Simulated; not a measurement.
**Random displacements in BP**

Method: DFT PBE, scalar-relativistic, plane waves, PAW. The runs took a 420 eV cutoff, a Γ-centred 12×12×6 mesh and Gaussian smearing (0.05 eV). No spin polarisation. Energies are free energies at this smearing, counted from the undisturbed cell; pressure is positive in compression.

Reference structure (as given, not relaxed at this level; this wurtzite form isn't the usual structure):

```xyz
4
Lattice="3.1883 0.0000 0.0000 -1.5942 2.7612 0.0000 0.0000 0.0000 5.2901" Properties=species:S:1:pos:R:3 pbc="T T T"
B     1.5942    0.9204    2.6472
B     0.0000    1.8408    0.0022
P     1.5942    0.9204    4.6267
P     0.0000    1.8408    1.9816
```

The atoms are displaced (Å, in the unstrained cell):

```
atom ux uy uz
  B1   0.023   0.015   0.012
  B2  -0.033  -0.013   0.029
  P3  -0.022  -0.027  -0.054
  P4   0.031   0.025   0.014
```

Strain (Voigt, engineering shear): (0.0002, 0.0056, -0.0110, 0.0032, 0.0149, -0.0156).

Q: What are the energy change, the stress and the forces?

A: ΔE = 28.6 meV/atom; stress (xx, yy, zz, yz, xz, xy; compression positive) (0.03, -1.02, 9.87, -0.60, -1.95, 2.85) GPa; gap on the mesh 0.48 eV.
| atom | Fx (eV/Å) | Fy | Fz |
| --- | --- | --- | --- |
| B1 | -0.10 | 0.06 | -0.82 |
| B2 | 0.23 | -0.14 | -1.11 |
| P3 | -0.07 | 0.27 | 2.09 |
| P4 | -0.06 | -0.19 | -0.17 |

Cost: 1 run of about 0.44 core-minutes, on Arm Neoverse V1 (shared hosts).